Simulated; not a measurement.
# Ti3AlC: sound and stiffness along [100], [110] and [111]

The calculation used an electronic-structure code, DFT PBEsol, scalar-relativistic, plane waves, PAW. Plane waves to 420 eV; Γ-centred k mesh 8×8×8; Fermi-Dirac smearing of 0.15 eV. No spin polarisation.

Relaxed structure:
```
Ti Al C
1.0
     4.14388    0.00000    0.00000
     0.00000    4.14388    0.00000
     0.00000    0.00000    4.14388
Ti Al C
3 1 1
Cartesian
  2.0719 2.0719 0.0000
  2.0719 0.0000 2.0719
  0.0000 2.0719 2.0719
  0.0000 0.0000 0.0000
  2.0719 2.0719 2.0719
```

In a metal, frequencies and elastic constants depend on the k mesh and the smearing, soft modes and shear constants most.

With ions relaxed, on the cubic axes: C11 = 324.6, C12 = 79.4, C44 = 84.7 GPa. The density is 4.261 g/cm³.

**Question.** Is the crystal stable against strain, and how anisotropic is it?

**Answer.** Born's conditions hold: C11 + 2C12 = 483.5, C11 − C12 = 245.2 and C44 = 84.7 GPa are all positive. B = (C11 + 2C12)/3 = 161.2 GPa. The two shear moduli are C44 and C′ = (C11 − C12)/2 = 122.6 GPa, so Zener's ratio is A = C44/C′ = 0.69: the shear C44 is the soft one, as in NaCl, KCl, the halide perovskites and the bcc metals V, Nb, Cr and Mo. The Cauchy pressure C12 − C44 is -5.2 GPa; it would vanish for pair forces between atoms on inversion centres at zero pressure, and here it is small.

**Question.** Give the sound speeds along the three symmetry directions.

**Answer.** The Christoffel equation gives ρv² for each branch:
```tsv
direction	branch	ρv²	GPa	v (m/s)
[100]	L	C11	324.6	8728
[100]	T (×2)	C44	84.7	4457
[110]	L	(C11 + C12 + 2C44)/2	286.7	8202
[110]	T, u ∥ [001]	C44	84.7	4457
[110]	T, u ∥ [1-10]	(C11 − C12)/2	122.6	5364
[111]	L	(C11 + 2C12 + 4C44)/3	274.0	8020
[111]	T (×2)	(C11 − C12 + C44)/3	109.9	5080
```

**Question.** How does Young's modulus depend on direction?

**Answer.** Inverting gives S11 = 3.409, S12 = -0.670, S44 = 11.812 TPa⁻¹. Along a unit vector (l, m, n), 1/E = S11 − 2(S11 − S12 − S44/2)(l²m² + m²n² + n²l²), where the last bracket is 0, 1/4 and 1/3 for [100], [110] and [111]: E = 293, 231 and 216 GPa. With A < 1 the cube edge is stiffest. For a film on (001), the biaxial modulus is C11 + C12 − 2C12²/C11 = 365 GPa and the normal strain is −2C12/C11 = -0.49 times the in-plane one.

Cost: 2 runs of about 1.9 core-minutes in all, on Arm Neoverse V1, Intel Xeon 6975P-C (Granite Rapids) (shared hosts).

The stiff directions follow the Ti–C framework. In this antiperovskite, carbon sits in corner-sharing Ti octahedra, so straight Ti–C–Ti chains run along the cube axes, held by directional Ti 3d–C 2p bonds. Strain along [100] stretches these bonds directly, which explains the large C11, the fastest longitudinal wave and the highest Young's modulus. The shear C′ also changes their lengths, whereas C44 to first order only changes the angles between them. It is then resisted mainly by bond bending and by the Ti–Ti and Ti–Al contacts along the face diagonals, which probably accounts for A = 0.69.

The small Cauchy pressure is no evidence for simple pair forces: in a metallic carbide, angular covalent terms and the volume-dependent energy of the electrons can largely cancel. Born's conditions establish stability only against small homogeneous strain; cooperative octahedral rotations at the zone boundary, a familiar instability of this structure type, leave the elastic constants untouched and remain untested.
